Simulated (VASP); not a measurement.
Set up this calculation in VASP 6.6.1, as the native input.

| Item | Value |
| --- | --- |
| Task | relaxation of cell and atoms |
| Functional | PBEsol |
| Potentials or basis | VASP PAW PBE potentials, release 64 (Ti_sv, S) |
| Cutoff | 600 eV |
| k mesh | 9 × 9 × 8 |
| Occupations | fermi-dirac, width 0.05 eV |
| Spin | no spin polarisation |
| Target pressure | 30 GPa |
| Further INCAR settings | ALGO = Normal; EDIFF = 1e-06; IBRION = 2; EDIFFG = -0.005; NSW = 60; ISIF = 3 |
| Target pressure | 30 GPa |

The structure of TiS lies in POSCAR:

```
TiS
1.0
    3.2671707815      0.0000000000      0.0000000000
   -1.6335853908      2.8294528953      0.0000000000
    0.0000000000      0.0000000000      3.2170621100
Ti S
1 1
Direct
    0.6666666667      0.3333333333      0.0000000000
    0.0000000000      0.0000000000      0.5000000000
```

The cell comes from a database or a generator and needn't be the stable form of this composition.

One way to write it, as run:

INCAR

```
SYSTEM = TiS
PREC = Accurate
ENCUT = 600
EDIFF = 1E-6
ISMEAR = -1
SIGMA = 0.05
LREAL = .FALSE.
LASPH = .TRUE.
NELM = 80
ALGO = Normal
ISIF = 3
LWAVE = .FALSE.
LCHARG = .FALSE.
GGA = PS
IBRION = 2
NSW = 60
EDIFFG = -0.005
PSTRESS = 300
```

KPOINTS

```
Automatic mesh
0
G
  9 9 8
  0 0 0
```

Potentials or basis: VASP PAW PBE potentials, release 64 (Ti_sv, S).

Run with:

```bash
$ cat potpaw_PBE.64/Ti_sv/POTCAR potpaw_PBE.64/S/POTCAR > POTCAR
$ mpirun -np 1 vasp_std > vasp.out
```

Results of the run:

```yaml
Relaxed_volume: 12.41 Å³/atom
Relaxed_cell: a = 3.043 Å, b = 3.043 Å, c = 3.094 Å, α = 90.00°, β = 90.00°, γ = 120.00°
Space_group_after_relaxing_to_0.05_Å: P-6m2 (No. 187)
Energy_change_on_relaxing_the_enthalpy_is_what_falls: +150.4 meV/atom
Ionic_steps: 16
Pressure_after_relaxing: 30.0 GPa
Band_gap_on_the_k_mesh: none (metal or under the smearing width)
```

Caveat: the cell is relaxed towards a set pressure, so the enthalpy falls and the energy may rise; the volume moved by over 15 % at a fixed basis, so the end points are rough; the PAW data sets were made with another functional, which shifts forces and pressure a little.

Wall time 2.3 min on 1 thread of Intel(R) Xeon(R) Platinum 8559C (Emerald Rapids), with other jobs on the host, peak memory 0.18 GiB.
